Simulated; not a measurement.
Set up this calculation, as the native input.

| Property | Result |
| --- | --- |
| Task | single point |
| Functional | PBEsol |
| Potentials or basis | built-in PAW |
| Cutoff | 420 eV (not typed: the program's choice for these potentials) |
| k mesh | 6 × 6 × 6 |
| Occupations | fermi-dirac, width 0.05 eV |
| Spin | collinear spin, ferromagnetic start |
| Starting moments | [0.0, 0.0, 0.0, 1.0] μB |
| Fixed moment | 1 μB |

Crystal: MnPt3.

```xyz
4
Lattice="3.9000 0.0000 0.0000 0.0000 3.9000 0.0000 0.0000 0.0000 3.9000" Properties=species:S:1:pos:R:3 pbc="T T T"
Pt    1.9500    1.9500    0.0000
Pt    1.9500    0.0000    1.9500
Pt    0.0000    1.9500    1.9500
Mn    0.0000    0.0000    0.0000
```

The input as run:

input.yaml

```yaml
crystal:
  lattice:
    - [3.9, 0.0, 0.0]
    - [0.0, 3.9, 0.0]
    - [0.0, 0.0, 3.9]
  atoms:
    - { symbol: Pt, position: [0.5, 0.5, 0.0] }
    - { symbol: Pt, position: [0.5, 0.0, 0.5] }
    - { symbol: Pt, position: [0.0, 0.5, 0.5] }
    - { symbol: Mn, position: [0.0, 0.0, 0.0], spin: 1.0 }
hamiltonian:
  xc: pbesol
  pseudopotentials: { kind: paw }
magnetization:
  spin_polarized: true
  initial_magnetization: 1.0
  spin_locking: { lock_magnetization: hard }
kpoints:
  mp_grid: { grid: [6, 6, 6] }
scf:
  occupations: { method: fermi_dirac, width: 0.05 }
  lower_state_search: "off"
output:
  forces: true
  stress: true
  eigenvalues: true
```

Potentials or basis: built-in PAW.

Run with:

```bash
$ dft run input.yaml --threads 2 --pin off --max-ram 5632MiB --backend cpu --events-out ev --progress --plain --runs-dir out
```

Results of the run:

| Quantity | Value |
| --- | --- |
| Pressure | -11.3 GPa |
| Net moment | 1.00 μB per cell |
| Absolute moment | 2.88 μB per cell |
| Site moments | Pt -0.29; Mn +1.88 μB |

Caveat: the total moment is fixed, so each spin has its own Fermi level; the PAW data sets come from PBE, with cores solved anew for the run's functional, which leaves a small shift of forces and pressure; the thresholds are loose for stress.

Run time: 10 s on 2 threads of Intel(R) Xeon(R) Processor @ 2.50GHz (Skylake/Cascade Lake) (shared host), peak memory 0.41 GiB.
